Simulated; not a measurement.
**AlGaAs2 (R3m) under strain**

A 4-atom cell of AlGaAs2 (R3m) from a materials database, relaxed with r2SCAN in a PAW code. Space group R3m (No. 160), trigonal; conventional cell a = 4.013 Å, c = 19.639 Å, 22.83 Å³ an atom. Around Al lie 4 As at 2.45–2.46 Å; around Ga lie 4 As at 2.46 Å; around As lie 1 Al at 2.46 Å and 3 Ga at 2.46 Å; around As lie 3 Al at 2.45 Å and 1 Ga at 2.46 Å.

The axes x, y and z are those of this cell:
```
CELL_PARAMETERS angstrom
2.00657 1.15849 6.54619
-2.00657 1.15849 6.54619
0.00000 -2.31699 6.54619
ATOMIC_POSITIONS crystal
Al 0.99967 0.99967 0.99967
Ga 0.50019 0.50019 0.50019
As 0.12486 0.12486 0.12486
As 0.62528 0.62528 0.62528
```

Unstrained: With PBE the gap is 0.882 eV and direct, at Γ. With r2SCAN the gap is 1.339 eV and direct, at Γ. The HSE06 gap is direct at Γ: 1.721 eV. Meshes: PBE 8×8×8, r2SCAN 8×8×8, HSE06 6×6×6. Strains are changes of length per length, and xy shears are angles. After each strain the atoms were relaxed again with r2SCAN within the symmetry that the strain leaves, so tilts or polar shifts that break it weren't tested; points keep the names that they have in the unstrained zone. No spin polarisation and no zero-point or thermal motion.

Changes of the least gap in eV (an overlap counts as a negative gap):
```tsv
strain	volume change (%)	space group	PBE	r2SCAN	HSE06	energy rise, r2SCAN (meV/atom)
biaxial -5.95 % in x and y, z held	-11.5	R3m	-0.158	-0.296	-0.372	108.5
isotropic -4.27 % on every length	-12.3	R3m	+0.304	+0.194	+0.083	100.4
xy shear, engineering strain (angle) -2.42 %	0.0	P1	-0.092	-0.097	-0.097	2.1
epitaxial +3.42 % in the xy plane, free normal strain -1.46 %	+5.4	R3m	-0.665	-0.735	-0.752	26.9
```

Biaxial -5.95 % in x and y, z held. HSE06: the gap goes from 1.721 to 1.349 eV (-0.372 eV); it turns from direct (Γ) to indirect (Γ → F). Stress change with r2SCAN, compression positive: xx +14.58, yy +14.58, zz +6.16 GPa.

Isotropic -4.27 % on every length. HSE06: the gap goes from 1.721 to 1.804 eV (+0.083 eV); it turns from direct (Γ) to indirect (Γ → F). Stress change with r2SCAN, compression positive: xx +12.90, yy +12.90, zz +12.89 GPa.

Xy shear, engineering strain (angle) -2.42 %. HSE06: the gap goes from 1.721 to 1.624 eV (-0.097 eV); with r2SCAN the top three valence levels at Γ, grouped 2+1 from the top over 18 meV, become 1+1+1 over 175 meV. Stress change with r2SCAN, compression positive: xx -0.01, yy +0.04, zz 0.00, xy +1.21, xz -0.31 GPa.

Epitaxial +3.42 % in the xy plane, free normal strain -1.46 %. HSE06: the gap goes from 1.721 to 0.969 eV (-0.752 eV); with r2SCAN the top three valence levels at Γ, grouped 2+1 from the top over 18 meV, become 1+2 over 284 meV. Stress change with r2SCAN, compression positive: xx -5.13, yy -5.13, zz +0.01 GPa.

The runs are scalar-relativistic, without spin-orbit coupling.

The splittings at Γ are without spin-orbit coupling, which regroups them where it is of like size or larger.

Wall time of the runs with 4 atoms in the input: PBE single point (5 runs), 4.2 to 20 s each; r2SCAN single point (5 runs), 8.4 to 39 s each; HSE06 single point (5 runs), 2.7 to 5.2 min each. They ran on 4 threads of Arm Neoverse V2. Launch command: `dft run input.yaml --threads 4 --pin off --max-ram 4608MiB --backend cpu --events-out ev --progress --plain --runs-dir out`. Each time covers all that its run computed. The hosts were shared, so the times are rough. The program was a development build.
